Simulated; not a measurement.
The system is Sb2Ru.

```
Sb Ru
1.0
     5.95140    0.00000    0.00000
     0.00000    6.67430    0.00000
     0.00000    0.00000    3.17900
Sb Ru
4 2
Direct
  0.31880 0.85900 0.50000
  0.68120 0.14100 0.50000
  0.81880 0.64100 0.00000
  0.18120 0.35900 0.00000
  0.50000 0.50000 0.50000
  0.00000 0.00000 0.00000
```

| Property | Result |
| --- | --- |
| Program | unnamed code |
| Task | relaxation of cell and atoms |
| Functional | revPBE |
| Potentials or basis | built-in PAW |
| Cutoff | 420 eV (not typed: the program's choice for these potentials) |
| k mesh | 5 × 4 × 8 |
| Occupations | fermi-dirac, width 0.05 eV |
| Spin | no spin polarisation |

At the start: volume 21.05 Å³/atom.

Where does the relaxation end?

It ends after 7 steps and the volume is 22.15 Å³/atom (+5.2 %); space group Pnnm (No. 58, to 0.05 Å).

Step by step:
| step | energy change (eV) | largest force (eV/Å) | volume (Å³) |
| --- | --- | --- | --- |
| 1 | 0.0000 | 0.1520 | 126.27 |
| 2 | -0.1225 | 0.0643 | 133.81 |
| 3 | -0.1256 | 0.0103 | 132.99 |
| 4 | -0.1257 | 0.0026 | 132.91 |
| 5 | -0.1280 | 0.0027 | 132.91 |
| 6 | -0.1280 | 0.0013 | 132.88 |
| 7 | -0.1280 | 0.0013 | 132.88 |

Final structure:
```
CELL_PARAMETERS angstrom
6.04739 0.00000 0.00000
0.00000 6.77727 0.00000
0.00000 0.00000 3.24224
ATOMIC_POSITIONS crystal
Sb 0.31758 0.85780 0.50000
Sb 0.68242 0.14220 0.50000
Sb 0.81758 0.64220 0.00000
Sb 0.18242 0.35780 0.00000
Ru 0.50000 0.50000 0.50000
Ru 0.00000 0.00000 0.00000
```

Caveat: the plane-wave basis is chosen anew once the cell has moved, so the energies of steps on either side of that aren't comparable; the PAW data sets come from PBE, with cores solved anew for the run's functional, which leaves a small shift of forces and pressure.

The revPBE cell relaxation behind this (6 atoms in its input) needed 91 s (wall time) on 2 threads of Arm Neoverse V1, with a peak memory of 0.57 GiB. The command was `dft run input.yaml --threads 2 --pin off --max-ram 5632MiB --backend cpu --events-out ev --progress --plain --runs-dir out`. The host was shared, so the time is rough. The program was a development build.
